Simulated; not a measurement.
**CsCl under compression and expansion**

```yaml
crystal:
  lattice:
    - [0.00000, 3.51000, 3.51000]
    - [3.51000, 0.00000, 3.51000]
    - [3.51000, 3.51000, 0.00000]
  atoms:
    - { symbol: Cs, position: [0.00000, 0.00000, 0.00000] }
    - { symbol: Cl, position: [0.50000, 0.50000, 0.50000] }
```

The cell is COD entry 9008620, as deposited and not checked against the literature; nothing was relaxed.

No spin–orbit coupling, which matters for the heavy atoms here.

All numbers are computed: DFT, LDA, all-electron LAPW, scalar-relativistic; DFT, LDA, PAW with the program's default frozen-core files, scalar-relativistic.

For LAPW: a Γ-centred 6×6×6 k mesh, Fermi–Dirac smearing of 0.02 eV, basis error target 0.5 meV/atom, no spin polarisation. PAW takes a cutoff of 420 eV at this cell (files made with PBE, cores remade for this functional). The runs share mesh, smearing and spin set-up. Plane-wave (PAW) pressures include the program's estimate of the Pulay term.

The cell above is scaled evenly, with fractional coordinates and shape held.

| V/V(cell) | V (Å³/atom) | P, LAPW (GPa) | P, PAW (GPa) | gap on the k mesh, LAPW (eV) | free energy over the lowest listed, PAW (meV/atom) |
| --- | --- | --- | --- | --- | --- |
| 0.9400 | 40.649 | -1.01 | -1.02 | 4.61 | 0.0 |
| 0.9600 | 41.514 | -1.29 | -1.29 | 4.57 | 6.2 |
| 0.9800 | 42.379 | -1.52 | -1.53 | 4.53 | 13.9 |
| 0.9900 | 42.811 | -1.63 | -1.63 | 4.50 | 18.1 |
| 1.0000 | 43.244 | -1.73 | -1.73 | 4.48 | 22.7 |
| 1.0100 | 43.676 | -1.82 | -1.82 | 4.45 | 27.4 |
| 1.0200 | 44.108 | -1.90 | -1.90 | 4.43 | 32.5 |
| 1.0400 | 44.973 | -2.05 | -2.05 | 4.38 | 43.1 |
| 1.0600 | 45.838 | -2.18 | -2.18 | 4.33 | 54.6 |

Timing: 18 timed runs behind this (inputs of 2 atoms) needed 2.3 to 12 s of wall time each (median 4.2 s), on one thread of Arm Neoverse V1 or Intel Xeon Platinum 8488C (Sapphire Rapids). Launch command: `dft run input.yaml --threads 1 --pin off --max-ram 3072MiB --backend cpu --events-out ev --progress --plain --runs-dir out`. The hosts were shared, and the program was a development build.
